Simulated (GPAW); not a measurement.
An input for GPAW 26.7.0 (TaS2):

The input run.py:

```python
from ase.dft.bandgap import bandgap
from ase.io import read, write
from ase.units import GPa
from gpaw import GPAW, PW, setup_paths

setup_paths.insert(0, '.')

atoms = read('TaS2.cif')

calc = GPAW(mode=PW(1100),
            xc='PBE',
            kpts={'size': (6, 6, 2), 'gamma': True},
            occupations={'name': 'fermi-dirac', 'width': 0.05},
            setups='sg15',
            nbands=-20,
            convergence={'density': 1e-05, 'energy': 1e-05},
            maxiter=150,
            txt='gpaw.txt')
atoms.calc = calc
energy = atoms.get_potential_energy()
forces = atoms.get_forces()
stress = atoms.get_stress()
calc.write('gs.gpw')
write('result.traj', atoms)
print(f'Energy: {energy:.6f} eV')
print('Forces (eV/A):')
print(forces.round(4))
print('Stress (GPa):', (stress / GPa).round(3))
print('Fermi level:', round(calc.get_fermi_level(), 4), 'eV')
print(f'Gap: {bandgap(calc)[0]:.4f} eV, direct: {bandgap(calc, direct=True)[0]:.4f} eV')

path = atoms.cell.bandpath('GMKGALHA,LM,KH', npoints=100, eps=1e-4)
bs_calc = calc.fixed_density(kpts=path, symmetry='off', nbands=-38,
                             convergence={'bands': 'CBM+6.0', 'eigenstates': 1e-6}, txt='bands.txt')
bs = bs_calc.band_structure()
bs.write('bs.json')
print(f'Gap on the path: {bandgap(bs_calc)[0]:.4f} eV')
```

Contents of TaS2.cif:

```cif
data_TaS2
_cell_length_a 3.33852022
_cell_length_b 3.33852022
_cell_length_c 12.55107349
_cell_angle_alpha 90.00000000
_cell_angle_beta 90.00000000
_cell_angle_gamma 120.00000000
_space_group_name_H-M_alt 'P1'
_space_group_name_Hall 'P 1'
_space_group_IT_number 1
loop_
_space_group_symop_operation_xyz
'x,y,z'
loop_
_atom_site_label
_atom_site_type_symbol
_atom_site_symmetry_multiplicity
_atom_site_Wyckoff_symbol
_atom_site_fract_x
_atom_site_fract_y
_atom_site_fract_z
_atom_site_occupancy
Ta1 Ta 1 a 0.0000000000 0.0000000000 0.7500000000 1
Ta2 Ta 1 a 0.0000000000 0.0000000000 0.2500000000 1
S1 S 1 a 0.3333333333 0.6666666667 0.3734672200 1
S2 S 1 a 0.6666666667 0.3333333333 0.8734672200 1
S3 S 1 a 0.6666666667 0.3333333333 0.6265327800 1
S4 S 1 a 0.3333333333 0.6666666667 0.1265327800 1
```

Potentials or basis: SG15 ONCV 1.2, pw.

The run is started by

```bash
$ OMP_NUM_THREADS=1 python run.py
```

How does this run end?

The run stopped without a result. It printed:

gpaw.txt:

```text
__  _  _
 | _ |_)|_||  |
 |__||  | ||/\| - 26.7.0

Input parameters:
  mode=PW(ecut=1100.0),
  convergence={'density': 1e-05, 'energy': 1e-05},
  kpts=MonkhorstPack(size=(6, 6, 2), gamma=True),
  maxiter=150,
  nbands=-20,
  occupations=Occupations(name='fermi-dirac', width=0.05),
  setups={'default': 'sg15'},
  xc=XC(name='PBE')
```

On the terminal:

```text
Traceback (most recent call last):
  File "run.py", line 20, in <module>
[... 25 lines left out ...]
  File "setup.py", line 256, in calculate_initial_occupation_numbers
ValueError: Bad basis for Ta
```

Timing: the PBE band structure behind this (6 atoms in its input) lasted 0.66 s of wall time on one thread of Arm Neoverse V2. The host was shared, so the time is rough.
